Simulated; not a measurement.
Defects on Zn sites of ZnS

Host: ZnS (wurtzite type, P6_3mc), a cell from the COD. Each run holds one defect in a supercell and relaxes the ions at the host's lattice; DFT with the program (plane waves and PAW, scalar-relativistic, PBE). Charged cells have a uniform background.

Q: How do the neighbours respond to each defect?

A: 

| defect | cell charge | atoms in the cell | neighbours in the host (Å) | after relaxing (Å) | change (%) | gap on the mesh (eV) |
| --- | --- | --- | --- | --- | --- | --- |
| Na for Zn | -1 | 32 | 4 S at 2.31–2.40 | 2.50 | +7.0 | 2.0 |
| Cu for Zn | -1 | 32 | 4 S at 2.31–2.40 | 2.29 | -1.8 | 1.2 |
| Cd for Zn | 0 | 32 | 4 S at 2.31–2.40 | 2.47 | +5.9 | 2.2 |
| In for Zn | +1 | 32 | 4 S at 2.31–2.40 | 2.46 | +5.2 | 1.9 |
| Sn for Zn | 0 | 32 | 4 S at 2.31–2.40 | 2.63–2.79 | +14.2 | 1.0 |

The neighbours move outwards for Na for Zn (-1), Cd for Zn, In for Zn (+1) and Sn for Zn. They move inwards for Cu for Zn (-1). The widest shell is that of Sn for Zn (+14.2 %), the tightest that of Cu for Zn (-1) (-1.8 %). Over the substituted atoms the rank correlation of the mean distance with the covalent radius of the new atom is 0.40; the charge of the cells differs too.

The perfect cells hold 32 atoms, so the defects feel their images. The calculated pressure of the neutral cells reaches 5 GPa. The atoms started on their sites, so minima off the site may be missed. Runs in which the defect rebuilt its surroundings (a neighbour moved by more than 0.75 Å, or the shell split) are left out, so the table shows the tamer cases.

Run times: 5 timed runs behind this (inputs of 32 atoms) took 6.5 to 14 min of wall time each (median 8.2 min), on one thread of various AMD EPYC and Arm Neoverse processors. Launch command: `dft run input.yaml --threads 1 --pin off --max-ram 3072MiB --backend cpu --events-out ev --progress --plain --runs-dir out`. The machines were shared, and the program was a development build.
